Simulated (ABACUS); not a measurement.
# Bi2O3 (P-3m1) in ABACUS: reference runs

Aim: a first look at Bi2O3 with PBE, on the cell as given and on a disturbed one.

Program: ABACUS 3.10.1. These are calculated values, not measurements. Logs are shortened: lines on timing, memory, paths and dates and some standing lists are left out, and cuts for length are marked.

## (1) The crystal as given

It takes space group P-3m1 (No. 164, trigonal). Conventional cell: a = 3.854 Å, b = 3.854 Å, c = 5.927 Å, α = 90.00°, β = 90.00°, γ = 120.00°. Around Bi (site symmetry 3m) lie 4 O at 2.30 to 2.34 Å. O (site symmetry -3m) has 6 Bi at 2.65 Å as nearest neighbours. Around O (site symmetry 3m) lie 4 Bi at 2.30 to 2.34 Å.

Measurements of this composition are mostly on another form, of space group No. 14.

## (2) Single point, PBE

INPUT reads:

```
INPUT_PARAMETERS
suffix              Bi2O3
calculation         scf
basis_type          pw
pseudo_dir          ./
symmetry            1
dft_functional      pbe
ecutwfc             84
pseudo_rcut         10
nspin               1
nbands              29
ks_solver           dav
smearing_method     fd
smearing_sigma      0.00367493
scf_thr             1e-08
scf_nmax            100
mixing_type         broyden
mixing_beta         0.7
cal_force           1
cal_stress          1
out_chg             1
out_pot             2
out_elf             1
```

STRU reads:

```
ATOMIC_SPECIES
Bi 208.9804 Bi.upf
O 15.9990 O.upf

LATTICE_CONSTANT
1.8897261246

LATTICE_VECTORS
3.8535231672 0.0000000000 0.0000000000
-1.9267615836 3.3372489569 0.0000000000
0.0000000000 0.0000000000 5.9272598622

ATOMIC_POSITIONS
Direct

Bi
0.0
2
0.3333333333 0.6666666667 0.2435176500 1 1 1
0.6666666667 0.3333333333 0.7564823500 1 1 1

O
0.0
3
0.0000000000 0.0000000000 0.0000000000 1 1 1
0.3333333333 0.6666666667 0.6315187100 1 1 1
0.6666666667 0.3333333333 0.3684812900 1 1 1
```

KPT reads:

```
K_POINTS
0
Gamma
8 8 5 0 0 0
```

Potentials or basis: PseudoDojo NC SR 0.4.1 PBE standard, plane waves.

On the command line:

```console
$ OMP_NUM_THREADS=1 mpirun -np 4 abacus > log
```

running log:

```text
ABACUS v3.10.1

               Atomic-orbital Based Ab-initio Computation at UStc

 ------------------------------------------------------------------------------------

 READING GENERAL INFORMATION
                           global_out_dir = OUT.Bi2O3/
                           global_in_card = INPUT
                               pseudo_dir = ./
                              orbital_dir =
                                    DSIZE = 4
                                    GSIZE = 1

 READING UNITCELL INFORMATION
                                    ntype = 2
                  lattice constant (Bohr) = 1.88973
              lattice constant (Angstrom) = 1

 READING ATOM TYPE 1
                               atom label = Bi
                      L=0, number of zeta = 1
                      L=1, number of zeta = 1
                      L=2, number of zeta = 1
             number of atom for this type = 2

 READING ATOM TYPE 2
                               atom label = O
                      L=0, number of zeta = 1
                      L=1, number of zeta = 1
                      L=2, number of zeta = 1
             number of atom for this type = 3

                        TOTAL ATOM NUMBER = 5
DIRECT COORDINATES
    atom                   x                   y                   z     mag                  vx                  vy                  vz
taud_Bi1            0.3333333333        0.6666666667        0.2435176500  0.0000        0.0000000000        0.0000000000        0.0000000000
taud_Bi2            0.6666666667        0.3333333333        0.7564823500  0.0000        0.0000000000        0.0000000000        0.0000000000
taud_O1            0.0000000000        0.0000000000        0.0000000000  0.0000        0.0000000000        0.0000000000        0.0000000000
taud_O2            0.3333333333        0.6666666667        0.6315187100  0.0000        0.0000000000        0.0000000000        0.0000000000
taud_O3            0.6666666667        0.3333333333        0.3684812900  0.0000        0.0000000000        0.0000000000        0.0000000000

                          Volume (Bohr^3) = 514.395
                             Volume (A^3) = 76.2255

 Lattice vectors: (Cartesian coordinate: in unit of a_0)
             +3.85352                  +0                  +0
             -1.92676            +3.33725                  +0
                   +0                  +0            +5.92726
 Reciprocal vectors: (Cartesian coordinate: in unit of 2 pi/a_0)
            +0.259503           +0.149824                  -0
                   -0           +0.299648                  -0
                   +0                  -0           +0.168712
 The esolver type has been set to : ksdft_pw

                PAO radial cut off (Bohr) = 10

 Read in pseudopotential file is Bi.upf
                     pseudopotential type = NC
          exchange-correlation functional = PBE
                 nonlocal core correction = 1
                        valence electrons = 15
                                     lmax = 2
                           number of zeta = 3
                     number of projectors = 6
                           L of projector = 0
[... 5 lines left out ...]
                PAO radial cut off (Bohr) = 10

 Read in pseudopotential file is O.upf
                     pseudopotential type = NC
          exchange-correlation functional = PBE
                 nonlocal core correction = 1
                        valence electrons = 6
                                     lmax = 2
                           number of zeta = 2
                     number of projectors = 5
                           L of projector = 0
                           L of projector = 0
                           L of projector = 1
                           L of projector = 1
                           L of projector = 2
     initial pseudo atomic orbital number = 30

 SETUP THE ELECTRONS NUMBER
            electron number of element Bi = 15
      total electron number of element Bi = 30
             electron number of element O = 6
       total electron number of element O = 18
            AUTOSET number of electrons:  = 48
                           occupied bands = 24
                                   NBANDS = 29
                                   NLOCAL = 45

%%%%%%%%%%%%%%%%%%%%%%%%%%%%%%%%%%%%%%%%%%%%%%%%%%%%%%%%%%%%%%%%%%%%%%%%%%%%%%%%%%%%%%%%%%%%%%%%%%%%%%%%%%
 Warning: the number of valence electrons in pseudopotential > 5 for Bi: [Xe] 4f14 5d10 6s2 6p3
 Pseudopotentials with additional electrons can yield (more) accurate outcomes, but may be less efficient.
 If you're confident that your chosen pseudopotential is appropriate, you can safely ignore this warning.
%%%%%%%%%%%%%%%%%%%%%%%%%%%%%%%%%%%%%%%%%%%%%%%%%%%%%%%%%%%%%%%%%%%%%%%%%%%%%%%%%%%%%%%%%%%%%%%%%%%%%%%%%%

 SETUP THE PLANE WAVE BASIS
 energy cutoff for charge/potential (unit:Ry) = 336
            fft grid for charge/potential = [ 45, 45, 72 ]
                        fft grid division = [ 1, 1, 1 ]
        big fft grid for charge/potential = [ 45, 45, 72 ]
                                     nbxx = 36450
                                     nrxx = 36450

 SETUP PLANE WAVES FOR CHARGE/POTENTIAL
                    number of plane waves = 53405
                         number of sticks = 1237
[... 74 lines left out ...]
                                    ibrav = 4
                       right hand lattice = 1
(for k-lattice: )
                             BRAVAIS TYPE = 4
                     BRAVAIS LATTICE NAME = 04. Hexagonal cell
                                    ibrav = 4
                       right hand lattice = 1
                        ROTATION MATRICES = 24
                               nkstot_ibz = 40
K-POINTS REDUCTION ACCORDING TO SYMMETRY
     IBZ    DIRECT_X    DIRECT_Y    DIRECT_Z  WEIGHT  ibz2bz
       1  0.00000000  0.00000000  0.00000000  0.0031       0
       2 -0.12500000  0.12500000  0.00000000  0.0187       1
       3 -0.25000000  0.25000000  0.00000000  0.0187       2
       4 -0.37500000  0.37500000  0.00000000  0.0187       3
       5  0.50000000  0.50000000  0.00000000  0.0094       4
       6 -0.12500000  0.25000000  0.00000000  0.0187       9
[... 22 lines left out ...]
      29 -0.37500000  0.37500000  0.40000000  0.0187     131
      30  0.50000000  0.50000000  0.40000000  0.0187     132
[... 10 further k points ...]

                               nkstot now = 40
[... K-POINTS DIRECT COORDINATES: 40 rows ...]

           k-point number in this process = 40
       minimum distributed K point number = 40
[... stars of the k points ...]

[... K-POINTS CARTESIAN COORDINATES: 40 rows ...]

[... K-POINTS DIRECT COORDINATES: 40 rows ...]

 SETUP PLANE WAVES FOR WAVE FUNCTIONS
     energy cutoff for wavefunc (unit:Ry) = 84
              fft grid for wave functions = [ 45, 45, 72 ]
                    number of plane waves = 8825
                         number of sticks = 367

 PARALLEL PW FOR WAVE FUNCTIONS
     PROC   COLUMNS(POT)             PW
        1             92           2208
        2             92           2206
        3             92           2208
        4             91           2203
 --------------- sum -------------------
        4            367           8825

 SETUP NONLOCAL PSEUDOPOTENTIALS IN PLANE WAVE BASIS
 Bi non-local projectors:
 projector 1 L=0
 projector 2 L=0
 projector 3 L=1
 projector 4 L=1
 projector 5 L=2
 projector 6 L=2
 O non-local projectors:
 projector 1 L=0
 projector 2 L=0
 projector 3 L=1
 projector 4 L=1
 projector 5 L=2
      TOTAL NUMBER OF NONLOCAL PROJECTORS = 75

 Init Non-Local PseudoPotential table :
 Init Non-Local-Pseudopotential done.

                                     npwx = 1695

 Make real space PAO into reciprocal space.
       max mesh points in Pseudopotential = 1001
     dq(describe PAO in reciprocal space) = 0.01
                                    max q = 1104

 number of pseudo atomic orbitals for Bi is 3
WARNING: norm of atomic wavefunction # 3 of atomic type Bi is 0.999859, renormalized

 number of pseudo atomic orbitals for O is 2

 -------------------------------------------
 SELF-CONSISTENT
 -------------------------------------------
                                 init_chg = atomic

 PW ALGORITHM --------------- ION=   1  ELEC=   1--------------------------------

 Density error is 1.73019670685
                          Error Threshold = 0.01
----------------------------------------------------------
     Energy           Rydberg                 eV
----------------------------------------------------------
 E_KohnSham     -426.5714787559      -5803.8027153664
 E_Harris       -421.2976742494      -5732.0489239397
 E_Fermi        0.7578849707         10.3115540298
----------------------------------------------------------
[... 111 lines left out ...]
 Density error is 1.23172661789e-10
                          Error Threshold = 4.8753129154e-11
----------------------------------------------------------
     Energy           Rydberg                 eV
----------------------------------------------------------
 E_KohnSham     -427.3513458689      -5814.4133517860
 E_KS(sigma->0) -427.3513458656      -5814.4133517404
 E_Harris       -427.3513656171      -5814.4136204735
 E_band         -6.9390188630        -94.4101950657
 E_one_elec     -86.7861159303       -1180.7856839407
 E_Hartree      79.0382661701        1075.3707799539
 E_xc           -111.8462867332      -1521.7467997128
 E_Ewald        -307.7572093688      -4187.2516479953
 E_entropy(-TS) -0.0000000067        -0.0000000912
 E_descf        0.0000000000         0.0000000000
 E_exx          0.0000000000         0.0000000000
 E_Fermi        0.8929697811         12.1494771648
----------------------------------------------------------

 charge density convergence is achieved
 final etot is -5814.4133518 eV
 EFERMI = 12.149477165 eV
The vacuum level is 13.708017044 eV

 STATE ENERGY(eV) AND OCCUPATIONS    NSPIN == 1
 1/40 kpoint (Cartesian) = 0.0000 0.0000 0.0000 (1694 pws)
       1       -11.1804     0.00625000
       2       -11.0465     0.00625000
       3       -11.0230     0.00625000
       4       -11.0230     0.00625000
       5       -11.0219     0.00625000
       6       -11.0219     0.00625000
[... 176 lines left out ...]
      28        16.4544    1.51938e-39
      29        16.5525    2.13527e-40

[... levels at 34 further k points ...]

------------------------------------------------------------------------------------------
 TOTAL-FORCE (eV/Angstrom)
------------------------------------------------------------------------------------------
                       Bi1         0.0000000000         0.0000000000        -0.2670445118
                       Bi2         0.0000000000         0.0000000000         0.2670445118
                        O1         0.0000000000         0.0000000000         0.0000000000
                        O2         0.0000000000         0.0000000000         0.0696913776
                        O3         0.0000000000         0.0000000000        -0.0696913776
------------------------------------------------------------------------------------------

----------------------------------------------------------------
 TOTAL-STRESS (KBAR)
----------------------------------------------------------------
        49.3560907238        -0.0000000000         0.0000000000
         0.0000000000        49.3560907229         0.0000000000
         0.0000000000         0.0000000000        54.6948297204
----------------------------------------------------------------
 TOTAL-PRESSURE: 51.135670 KBAR

 --------------------------------------------
 !FINAL_ETOT_IS -5814.4133517860345819 eV
 --------------------------------------------
```

Run time: 27 s. Hardware: 4 MPI ranks of AMD EPYC 9R45 (Zen 5), shared host; peak memory 0.44 GiB.

What came out:

```yaml
Free_energy: -5814.4134 eV
Pressure: 5.1 GPa
Largest_force: 0.267 eV/Å
Band_gap_on_the_k_mesh: 1.32 eV, indirect (least direct gap 1.75 eV)
```

Forces on the atoms (eV/Å):
```
Bi   0.000  0.000 -0.267
Bi   0.000  0.000  0.267
O    0.000  0.000  0.000
O    0.000  0.000  0.070
O    0.000  0.000 -0.070
```

Stress tensor (GPa, compression positive):
```
4.94 0.00 0.00
0.00 4.94 0.00
0.00 0.00 5.47
```

Caveat: spin-orbit coupling is left out, which as a rule narrows the gap of such compounds by several tenths of an eV; an odd mesh through Γ misses points on the zone boundary, where band edges often lie.

## (3) Single point, PBE (atoms moved at random, drawn with an rms of 0.05 Å)

Edit INPUT of step 2 so:

```diff
@@ -20,4 +20,2 @@
 cal_stress          1
-out_chg             1
-out_pot             2
-out_elf             1
+kpar                4
```

STRU reads:

```
ATOMIC_SPECIES
Bi 208.9804 Bi.upf
O 15.9990 O.upf

LATTICE_CONSTANT
1.8897261246

LATTICE_VECTORS
3.8535231672 0.0000000000 0.0000000000
-1.9267615836 3.3372489569 0.0000000000
0.0000000000 0.0000000000 5.9272598622

ATOMIC_POSITIONS
Direct

Bi
0.0
2
0.3339870000 0.6654000000 0.2485580000 1 1 1
0.6690390000 0.3295020000 0.7604340000 1 1 1

O
0.0
3
0.0033370000 0.0100190000 -0.0083250000 1 1 1
0.3275170000 0.6584720000 0.6377700000 1 1 1
0.6558420000 0.3216540000 0.3678050000 1 1 1
```

KPT is that of step 2.

Potentials or basis: PseudoDojo NC SR 0.4.1 PBE standard, plane waves.

On the command line:

```console
$ OMP_NUM_THREADS=1 mpirun -np 4 abacus > log
```

running log:

```text
ABACUS v3.10.1

               Atomic-orbital Based Ab-initio Computation at UStc

 ------------------------------------------------------------------------------------

 READING GENERAL INFORMATION
                           global_out_dir = OUT.Bi2O3/
                           global_in_card = INPUT
                               pseudo_dir = ./
                              orbital_dir =
                                    DSIZE = 4
                                    GSIZE = 1

 READING UNITCELL INFORMATION
                                    ntype = 2
                  lattice constant (Bohr) = 1.88973
              lattice constant (Angstrom) = 1

 READING ATOM TYPE 1
                               atom label = Bi
[... 402 lines left out ...]
       5       -11.0548     0.00625000
       6       -11.0103     0.00625000
[... 176 lines left out ...]
      28        15.7711    5.91644e-34
      29        16.5865    4.89905e-41

[... levels at 35 further k points ...]

------------------------------------------------------------------------------------------
 TOTAL-FORCE (eV/Angstrom)
------------------------------------------------------------------------------------------
                       Bi1        -0.0503538241        -0.1708964299        -0.2925452538
                       Bi2        -0.0719382072        -0.0882321176         0.3580493226
                        O1        -0.0576928712        -0.1994869074         0.2727951483
                        O2         0.0551347538         0.1741588723        -0.3239736931
                        O3         0.1248501486         0.2844565826        -0.0143255240
------------------------------------------------------------------------------------------

----------------------------------------------------------------
 TOTAL-STRESS (KBAR)
----------------------------------------------------------------
        52.2985382099        -0.9894957755        -0.4537022763
        -0.9894957755        57.0148587663         0.9610810876
        -0.4537022763         0.9610810876        52.4505104118
----------------------------------------------------------------
 TOTAL-PRESSURE: 53.921302 KBAR

 --------------------------------------------
 !FINAL_ETOT_IS -5814.3889965023190598 eV
 --------------------------------------------
```

stdout:

```text
ABACUS v3.10.1

               Atomic-orbital Based Ab-initio Computation at UStc

%%%%%%%%%%%%%%%%%%%%%%%%%%%%%%%%%%%%%%%%%%%%%%%%%%%%%%%%%%%%%%%%%%%%%%%%%%%%%%%%%%%%%%%%%%%%%%%%%%%%%%%%%
 Warning: the number of valence electrons in pseudopotential > 5 for Bi: [Xe] 4f14 5d10 6s2 6p3
[... 37 lines left out ...]
 TOTAL-STRESS (KBAR)
----------------------------------------------------------------
        52.2985382099        -0.9894957755        -0.4537022763
        -0.9894957755        57.0148587663         0.9610810876
        -0.4537022763         0.9610810876        52.4505104118
----------------------------------------------------------------
 TOTAL-PRESSURE: 53.921302 KBAR
```

Wall time 84 s (4 MPI ranks of AMD EPYC 9R45 (Zen 5), shared host); peak memory 1.1 GiB.

Results:

```
Free energy            : -5814.3890 eV
Pressure               : 5.4 GPa
Largest force          : 0.376 eV/Å
Band gap on the k mesh : 1.30 eV, indirect (least direct gap 1.74 eV)
```

Forces in eV/Å, atoms in the order of the input:
```
Bi  -0.050 -0.171 -0.293
Bi  -0.072 -0.088  0.358
O   -0.058 -0.199  0.273
O    0.055  0.174 -0.324
O    0.125  0.284 -0.014
```

Levels at points of the mesh, in eV from the valence-band top:
| k point | band 20 | band 21 | band 22 | band 23 | band 24 | band 25 | band 26 | band 27 | band 28 | band 29 |
| --- | --- | --- | --- | --- | --- | --- | --- | --- | --- | --- |
| (0.00, 0.00, 0.00) | -2.70 | -2.17 | -2.13 | -2.01 | -0.47 | 2.27 | 4.08 | 4.26 | 4.65 | 4.74 |
| (0.50, 0.00, 0.00) | -2.88 | -2.63 | -1.98 | -1.71 | -0.01 | 2.81 | 4.23 | 5.15 | 5.30 | 5.45 |
| (0.00, 0.50, 0.00) | -2.87 | -2.61 | -2.01 | -1.70 | 0.00 | 2.84 | 4.19 | 5.18 | 5.22 | 5.45 |
| (0.50, 0.50, 0.00) | -2.88 | -2.61 | -1.98 | -1.70 | 0.00 | 2.80 | 4.18 | 5.16 | 5.29 | 5.49 |

Caveat: spin-orbit coupling is left out, which as a rule narrows the gap of such compounds by several tenths of an eV; an odd mesh through Γ misses points on the zone boundary, where band edges often lie.
